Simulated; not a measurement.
# Ba3MgNb2O9: do the settings matter for the field gradients?

This input was run with an electronic-structure code:

```yaml
crystal:
  lattice:
    - [5.7754409708, 0.0, 0.0]
    - [-2.8877204854, 5.0016785988, 0.0]
    - [0.0, 0.0, 7.08762]
  atoms:
    - { symbol: Ba, position: [0.3333333333, 0.6666666667, 0.66814] }
    - { symbol: Ba, position: [0.6666666667, 0.3333333333, 0.33186] }
    - { symbol: Ba, position: [0.0, 0.0, 0.0] }
    - { symbol: Mg, position: [0.0, 0.0, 0.5] }
    - { symbol: Nb, position: [0.3333333333, 0.6666666667, 0.17921] }
    - { symbol: Nb, position: [0.6666666667, 0.3333333333, 0.82079] }
    - { symbol: O, position: [0.5, 0.0, 0.0] }
    - { symbol: O, position: [0.0, 0.5, 0.0] }
    - { symbol: O, position: [0.5, 0.5, 0.0] }
    - { symbol: O, position: [0.17061, 0.34122, 0.3257] }
    - { symbol: O, position: [0.65878, 0.82939, 0.3257] }
    - { symbol: O, position: [0.17061, 0.82939, 0.3257] }
    - { symbol: O, position: [0.34122, 0.17061, 0.6743] }
    - { symbol: O, position: [0.82939, 0.65878, 0.6743] }
    - { symbol: O, position: [0.82939, 0.17061, 0.6743] }
kpoints:
  mp_grid: { grid: [5, 5, 3] }
scf:
  occupations: { method: fixed }
  max_iter: 80
hamiltonian:
  xc: pbe
  pseudopotentials: { kind: paw }
output:
  forces: true
  stress: true
  populations: true
  efg:
    quadrupole_moments_barn: { Ba: 0.236, Mg: 0.1994, Nb: -0.32, O: -0.02558 }
    contact_densities: true
```

```sh
dft run input.yaml --threads 1 --pin off --max-ram 2560MiB --backend cpu --events-out ev --progress --plain --runs-dir out
```

It converged. Of its output the block on the nuclei alone is shown, without the SCF iterations, energies, forces and stress (one atom of each set):

```
--- PAW observables at the nuclei: V_zz in 10²¹ V/m², potentials from the cell's mean, atoms counted from 1 ---
  atom   1  Ba V_zz =    +0.455319   η = 0.0000   by run symmetry: allowed   C_q = +2.5983 MHz
            electrostatic potential = -9627.169356 V   contact ρ = 2065456.579737 e/Å³
  atom   3  Ba V_zz =    -0.546140   η = 0.0000   by run symmetry: allowed   C_q = -3.1165 MHz
            electrostatic potential = -9627.341016 V   contact ρ = 2065456.528986 e/Å³
  atom   4  Mg V_zz =    -0.141860   η = 0.0000   by run symmetry: allowed   C_q = -0.6840 MHz
            electrostatic potential = -1108.530731 V   contact ρ = 7795.906843 e/Å³
  atom   5  Nb V_zz =    +1.189457   η = 0.0000   by run symmetry: allowed   C_q = -9.2035 MHz
            electrostatic potential = -6136.753760 V   contact ρ = 540933.637537 e/Å³
  atom   7  O  V_zz =    +1.706727   η = 0.0444   by run symmetry: allowed   C_q = -1.0556 MHz
            electrostatic potential = -627.907793 V   contact ρ = 2157.123338 e/Å³
  atom  10  O  V_zz =    -0.560777   η = 0.6621   by run symmetry: allowed   C_q = +0.3469 MHz
            electrostatic potential = -627.967836 V   contact ρ = 2157.386706 e/Å³
```

(1) Can these gradients be trusted, and how do they compare with a run on standard settings?

Results:

(1) They agree with the standard run. Against the standard input the change is `scf.occupations`: {method: fermi_dirac, width: 0.02} → {method: fixed}; `scf.max_iter`: not typed → 80. A site carries the number of its first atom; V_zz in 10²¹ V/m².

| site | V_zz standard | η standard | V_zz here | η here |
| --- | --- | --- | --- | --- |
| Ba1 | 0.46 | 0.00 | 0.46 | 0.00 |
| Ba3 | -0.55 | 0.00 | -0.55 | 0.00 |
| Mg | -0.14 | 0.00 | -0.14 | 0.00 |
| Nb | 1.19 | 0.00 | 1.19 | 0.00 |
| O7 | 1.71 | 0.04 | 1.71 | 0.04 |
| O10 | -0.56 | 0.66 | -0.56 | 0.66 |

All printed values agree. The gap of 2.9 eV is far wider than the smearing, so the levels stay full or empty whatever the smearing's form; with a small gap this would fail. SCF iterations: 6 and 8. The changed input holds fixed occupations, which suit only a cell with a gap, which doesn't reach the result here.

On the reference run: The values hang on the deposited positions: relaxing the atoms moves V_zz on Ba1 from 0.46 to 0.25, on Ba3 from -0.55 to -0.17, on Nb from 1.19 to 0.96. Without spin–orbit coupling (the program notes it for Ba and Nb) the gradients can shift by some per cent, and by up to a factor of two, as the program warns.

Cost: 3 timed runs behind this (inputs of 15 atoms) took 10 to 29 s of wall time each, on one thread of Intel Xeon 6975P-C (Granite Rapids). The hosts were shared with other jobs. The program was a development build.
